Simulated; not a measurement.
**TaRu: stationary points along a deformation path**

Level of theory: DFT PBE, scalar-relativistic, plane waves, PAW. Settings: plane waves to 420 eV, k-mesh 16×16×16 (Γ-centred), Methfessel–Paxton smearing 0.02 eV. Spin–orbit coupling is left out, which can shift energies with elements as heavy as these. No spin polarisation. Energies are free energies at this smearing, counted from the undisturbed cell; pressure is positive in compression.

Reference structure (as given, not relaxed at this level; it stands at -3.1 GPa, and it needn't be the usual structure):

```
Ta Ru
1.0
     3.18700    0.00000    0.00000
     0.00000    3.18700    0.00000
     0.00000    0.00000    3.18700
Ta Ru
1 1
Direct
  0.50000 0.50000 0.50000
  0.00000 0.00000 0.00000
```

At fixed volume and fractional coordinates, lengths along (0.000, 0.000, 1.000) are scaled against those across it; ρ is that ratio over its starting value. V = 16.185 Å³/atom. Δσ is the stress along the axis less the mean stress across it (compression positive).

```csv
ρ,ΔE (meV/atom),Δσ (GPa),space group
0.650,877.4,69.51,P4/mmm
0.707,560.2,47.92,P4/mmm
0.780,253.8,43.59,P4/mmm
0.850,62.7,21.64,P4/mmm
0.920,-5.9,4.50,P4/mmm
0.960,-8.4,-2.79,P4/mmm
1.000,0.0,0.00,Pm-3m
1.050,-17.0,7.11,P4/mmm
1.100,-33.8,2.93,P4/mmm
1.200,-9.4,-11.27,P4/mmm
1.300,71.2,-15.67,P4/mmm
1.414,155.4,-16.09,P4/mmm
1.500,226.7,-20.29,P4/mmm
```

Question: How does the stress give the slope of the energy, and where is the energy stationary?

Answer: Along the path d ln(length) is 2/3 d ln ρ on the axis and −1/3 d ln ρ across it, so dE/d ln ρ = −(2/3) V Δσ: the energy falls with ρ where Δσ is positive. Δσ vanishes or changes sign between ρ = 0.920 and 0.960, a minimum (near 0.94 by linear interpolation); at ρ = 1.000 (Pm-3m), a maximum at 0.0 meV/atom; between ρ = 1.100 and 1.200, a minimum (near 1.12 by linear interpolation). Pairs of stationary points between two samples would go unseen, and could change a minimum read from distant neighbours into a maximum. At ρ = 1.000 the cell is cubic, where symmetry alone makes the stress isotropic and the slope zero.

Question: Which shear constant sets the curvature at ρ = 1?

Answer: For a cubic crystal E/V = (2/3) C (ln ρ)² with C = C′ = (C11 − C12)/2, so Δσ = −2C ln ρ. The parabola of Δσ against ln ρ through ρ = 0.960, 1 and 1.050 gives C ≈ -52 GPa with the ions clamped, rough because the steps are large. It is the stress–strain coefficient at this cell's pressure of -3.1 GPa, not the zero-pressure constant. It is negative, so the cubic cell is unstable to this shear.

Question: Integrate that slope from ρ = 1 to 1.200 by the trapezoid rule.

Answer: With V/N in Å³ and 1 eV/Å³ = 160.2 GPa the slopes at ρ = 1.000, 1.050, 1.100, 1.200 are 0, -479, -198, 759 meV/atom per unit of ln ρ. The steps add (-11.7) + (-15.7) + 24.4 = -3.0 meV/atom, against -9.4 from the energies; the trapezoid rule misses the curvature of the slope within each step.

Question: Is the start the lowest point of the path?

Answer: No: ρ = 1.100 lies 33.8 meV/atom lower, with no sampled rise above the start on the way. Volume and inner coordinates are held, so a relaxed structure there would lie lower still.

In a metal these slopes depend on the k mesh and the smearing.

Cost: 13 runs of about 1.9 core-minutes in all, on Intel Xeon Platinum 8375C (Ice Lake) (shared hosts).